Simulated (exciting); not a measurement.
# La3In (Pm-3m) in exciting: reference runs

Aim: a first look at La3In with PBEsol, on the cell as given.

All numbers are computed with exciting sodium; they aren't measurements. Logs are shortened: lines on timing, memory, paths and dates and some standing lists are left out, and cuts for length are marked.

## 1. The crystal as given

It takes space group Pm-3m (No. 221, cubic). Conventional cell: a = 5.110 Å, b = 5.110 Å, c = 5.110 Å, α = 90.00°, β = 90.00°, γ = 90.00°. Around La (site symmetry 4/mmm) lie 8 La at 3.61 Å and 4 In at 3.61 Å. In (site symmetry m-3m) is surrounded by 12 La at 3.61 Å.

## 2. Single point, PBEsol

The input, input.xml:

```xml
<input>
  <title>La3In</title>
  <structure speciespath="./" tshift="false">
    <crystal scale="1">
      <basevect>9.656500496838 0.000000000000 0.000000000000</basevect>
      <basevect>0.000000000000 9.656500496838 0.000000000000</basevect>
      <basevect>0.000000000000 0.000000000000 9.656500496838</basevect>
    </crystal>
    <species speciesfile="La.xml" rmt="2.3">
      <atom coord="0.500000000000 0.500000000000 0.000000000000"/>
      <atom coord="0.500000000000 0.000000000000 0.500000000000"/>
      <atom coord="0.000000000000 0.500000000000 0.500000000000"/>
    </species>
    <species speciesfile="In.xml" rmt="2.3">
      <atom coord="0.000000000000 0.000000000000 0.000000000000"/>
    </species>
  </structure>
  <groundstate do="fromscratch" ngridk="5 5 5" rgkmax="9.5" gmaxvr="14" lmaxapw="10" lmaxmat="10" lmaxvr="8" xctype="GGA_PBE_SOL" stype="Fermi Dirac" swidth="0.00183747" nempty="32" ValenceRelativity="iora*" epsengy="1e-05" epspot="1e-05" maxscl="60" tforce="true" outputlevel="normal"/>
  <properties>
    <chargedensityplot>
      <plot3d>
        <box grid="26 26 26">
          <origin coord="0 0 0"/>
          <point coord="1 0 0"/>
          <point coord="0 1 0"/>
          <point coord="0 0 1"/>
        </box>
      </plot3d>
    </chargedensityplot>
    <elfplot>
      <plot3d>
        <box grid="26 26 26">
          <origin coord="0 0 0"/>
          <point coord="1 0 0"/>
          <point coord="0 1 0"/>
          <point coord="0 0 1"/>
        </box>
      </plot3d>
    </elfplot>
    <exccplot>
      <plot3d>
        <box grid="26 26 26">
          <origin coord="0 0 0"/>
          <point coord="1 0 0"/>
          <point coord="0 1 0"/>
          <point coord="0 0 1"/>
        </box>
      </plot3d>
    </exccplot>
  </properties>
</input>
```

Potentials or basis: all-electron LAPW+lo, shipped species files, valence relativity iora*.

Command:

```sh
$ OMP_NUM_THREADS=1 exciting_smp
```

INFO.OUT:

```text
================================================================================
EXCITING SODIUM started
[... 10 lines left out ...]

 Lattice vectors (cartesian) :
      9.6565004968      0.0000000000      0.0000000000
      0.0000000000      9.6565004968      0.0000000000
      0.0000000000      0.0000000000      9.6565004968

 Reciprocal lattice vectors (cartesian) :
      0.6506689778      0.0000000000      0.0000000000
      0.0000000000      0.6506689778      0.0000000000
      0.0000000000      0.0000000000      0.6506689778

 Unit cell volume                           :     900.4493761496
 Brillouin zone volume                      :       0.2754738023

 Species :    1 (La)
     parameters loaded from                 :    La.xml
     name                                   :    lanthanum
     nuclear charge                         :     -57.00000000
     electronic charge                      :      57.00000000
     atomic mass                            :  253209.23640000
     muffin-tin radius                      :       2.30000000
     # of radial points in muffin-tin       :     450

     atomic positions (lattice) :
       1 :   0.50000000  0.50000000  0.00000000
       2 :   0.50000000  0.00000000  0.50000000
       3 :   0.00000000  0.50000000  0.50000000

 Species :    2 (In)
     parameters loaded from                 :    In.xml
     name                                   :    indium
     nuclear charge                         :     -49.00000000
     electronic charge                      :      49.00000000
     atomic mass                            :  209300.41010000
     muffin-tin radius                      :       2.30000000
     # of radial points in muffin-tin       :     400

     atomic positions (lattice) :
       1 :   0.00000000  0.00000000  0.00000000

 Total number of atoms per unit cell        :       4

 Spin treatment                             :    spin-unpolarised

 Number of Bravais lattice symmetries       :      48
 Number of crystal symmetries               :      48

 k-point grid                               :       5    5    5
 Total number of k-points                   :      10
 k-point set is reduced with crystal symmetries

 R^MT_min * |G+k|_max (rgkmax)              :       9.50000000
 Species with R^MT_min                      :       1 (La)
 Maximum |G+k| for APW functions            :       4.13043478
 Maximum |G| for potential and density      :      14.00000000

 G-vector grid sizes                        :      45    45    45
 Total number of G-vectors                  :   41851

 Maximum angular momentum used for
     APW functions                          :      10
     computing H and O matrix elements      :      10
     potential and density                  :       8
     inner part of muffin-tin               :       2

 Total nuclear charge                       :    -220.00000000
 Total electronic charge                    :     220.00000000
 Total core charge                          :     168.00000000
 Total valence charge                       :      52.00000000

 Number of empty states                     :      32
 Total number of valence states             :      59

 Maximum Hamiltonian size                   :    1136
 Maximum number of plane-waves              :    1080
 Total number of local-orbitals             :      56

 Exchange-correlation type                  :      22
     PBEsol, Phys. Rev. Lett. 100, 136406 (2008)
     Generalised gradient approximation (GGA)

[... 20 lines left out ...]
+ SCF iteration number :    1                                                  +
++++++++++++++++++++++++++++++++++++++++++++++++++++++++++++++++++++++++++++++++
 Total energy                               :    -31357.44487818
 _______________________________________________________________
 Fermi energy                               :         0.32105325
 Kinetic energy                             :     33449.15915600
 Coulomb energy                             :    -64046.93027053
 Exchange energy                            :      -746.08576631
 Correlation energy                         :       -13.58799734

 DOS at Fermi energy (states/Ha/cell)       :       134.08684730

 Electron charges :
     core                                   :       168.00000000
     core leakage                           :         0.01062612
     valence                                :        52.00000000
     interstitial                           :        13.62675530
     charge in muffin-tin spheres :
                  atom     1    La          :        53.28021506
                  atom     2    La          :        53.28021506
                  atom     3    La          :        53.28021506
                  atom     4    In          :        46.53259951
     total charge in muffin-tins            :       206.37324470
     total charge                           :       220.00000000

++++++++++++++++++++++++++++++++++++++++++++++++++++++++++++++++++++++++++++++++
+ SCF iteration number :    2                                                  +
++++++++++++++++++++++++++++++++++++++++++++++++++++++++++++++++++++++++++++++++
 Total energy                               :    -31361.36442673
 _______________________________________________________________
 Fermi energy                               :         0.32635679
 Kinetic energy                             :     33447.10617943
 Coulomb energy                             :    -64048.69968604
 Exchange energy                            :      -746.18225216
 Correlation energy                         :       -13.58866796

 DOS at Fermi energy (states/Ha/cell)       :       135.94396400

 Electron charges :
     core                                   :       168.00000000
     core leakage                           :         0.01057970
     valence                                :        52.00000000
     interstitial                           :        13.57993244
     charge in muffin-tin spheres :
                  atom     1    La          :        53.25875547
                  atom     2    La          :        53.25875547
                  atom     3    La          :        53.25875547
                  atom     4    In          :        46.64380116
     total charge in muffin-tins            :       206.42006756
     total charge                           :       220.00000000
[... 626 lines left out ...]
++++++++++++++++++++++++++++++++++++++++++++++++++++++++++++++++++++++++++++++++
+ SCF iteration number :   23                                                  +
++++++++++++++++++++++++++++++++++++++++++++++++++++++++++++++++++++++++++++++++
 Total energy                               :    -31363.82751221
 _______________________________________________________________
 Fermi energy                               :         0.33339237
 Kinetic energy                             :     33445.52017601
 Coulomb energy                             :    -64049.49535372
 Exchange energy                            :      -746.26274812
 Correlation energy                         :       -13.58958639

 DOS at Fermi energy (states/Ha/cell)       :       146.14819446

 Electron charges :
     core                                   :       168.00000000
     core leakage                           :         0.01051728
     valence                                :        52.00000000
     interstitial                           :        13.49677521
     charge in muffin-tin spheres :
                  atom     1    La          :        53.27554866
                  atom     2    La          :        53.27554866
                  atom     3    La          :        53.27554866
                  atom     4    In          :        46.67657882
     total charge in muffin-tins            :       206.50322479
     total charge                           :       220.00000000

 RMS change in effective potential (target) :  0.279709E-07  ( 0.100000E-04)
 Absolute change in total energy   (target) :  0.873800E-05  ( 0.100000E-04)
 Charge distance                   (target) :  0.297683E-08  ( 0.100000E-04)
 Abs. change in max-nonIBS-force   (target) :   0.00000      ( 0.500000E-04)

++++++++++++++++++++++++++++++++++++++++++++++++++++++++++++++++++++++++++++++++
| Convergency criteria checked for the last 2 iterations                       +
| Convergence targets achieved. Performing final SCF iteration                 +
++++++++++++++++++++++++++++++++++++++++++++++++++++++++++++++++++++++++++++++++
 Total energy                               :    -31363.82750228
 _______________________________________________________________
 Fermi energy                               :         0.33339237
 Kinetic energy                             :     33445.52017891
 Coulomb energy                             :    -64049.49534696
 Exchange energy                            :      -746.26274784
 Correlation energy                         :       -13.58958639

 DOS at Fermi energy (states/Ha/cell)       :       146.14819143

 Electron charges :
     core                                   :       168.00000000
     core leakage                           :         0.01051728
     valence                                :        52.00000000
     interstitial                           :        13.49677519
     charge in muffin-tin spheres :
                  atom     1    La          :        53.27554867
                  atom     2    La          :        53.27554867
                  atom     3    La          :        53.27554867
                  atom     4    In          :        46.67657881
     total charge in muffin-tins            :       206.50322481
     total charge                           :       220.00000000

++++++++++++++++++++++++++++++++++++++++++++++++++++++++++++++++++++++++++++++++
+ Self-consistent loop stopped                                                 +
++++++++++++++++++++++++++++++++++++++++++++++++++++++++++++++++++++++++++++++++
 STATE.OUT is written

--------------------------------------------------------------------------------
- Writing atomic positions and forces                                          -
--------------------------------------------------------------------------------

 Atomic positions (lattice) :
 atom     1  La  :     0.50000000    0.50000000    0.00000000
 atom     2  La  :     0.50000000    0.00000000    0.50000000
 atom     3  La  :     0.00000000    0.50000000    0.50000000
 atom     4  In  :     0.00000000    0.00000000    0.00000000

 Total atomic forces including IBS (cartesian) :
 atom     1  La  :    -0.00000000   -0.00000000   -0.00000000
 atom     2  La  :    -0.00000000   -0.00000000    0.00000000
 atom     3  La  :     0.00000000    0.00000000   -0.00000000
 atom     4  In  :     0.00000000    0.00000000    0.00000000

 Atomic force components including IBS (cartesian) :
 atom     1  La  :     0.00000000   -0.00000000    0.00000000   HF force
                 :    -0.00000000    0.00000000    0.00000000   core correction
                 :     0.00000000    0.00000000   -0.00000000   IBS correction
 atom     2  La  :     0.00000000    0.00000000   -0.00000000   HF force
                 :     0.00000000    0.00000000    0.00000000   core correction
                 :    -0.00000000   -0.00000000   -0.00000000   IBS correction
 atom     3  La  :     0.00000000    0.00000000    0.00000000   HF force
                 :     0.00000000    0.00000000    0.00000000   core correction
                 :    -0.00000000   -0.00000000    0.00000000   IBS correction
 atom     4  In  :    -0.00000000    0.00000000    0.00000000   HF force
                 :     0.00000000    0.00000000    0.00000000   core correction
                 :     0.00000000   -0.00000000   -0.00000000   IBS correction

********************************************************************************
[... 7 lines left out ...]
| EXCITING SODIUM stopped                                                      =
================================================================================
```

Wall time 8.1 min (1 thread of Intel Xeon Platinum 8488C (Sapphire Rapids), shared host); peak memory 0.26 GiB.

Results:

* Free energy: -853453.2700 eV
* Band gap on the k mesh: none (metal or under the smearing width)
* All electrons inside the program's atomic spheres: La 53.28; In 46.68 (radii La 2.3, In 2.3 bohr)

Caveat: the log's total energy holds no entropy term; the free energy is that total less TS from the occupations. The run has no spin-orbit coupling, so splittings on La are missing.
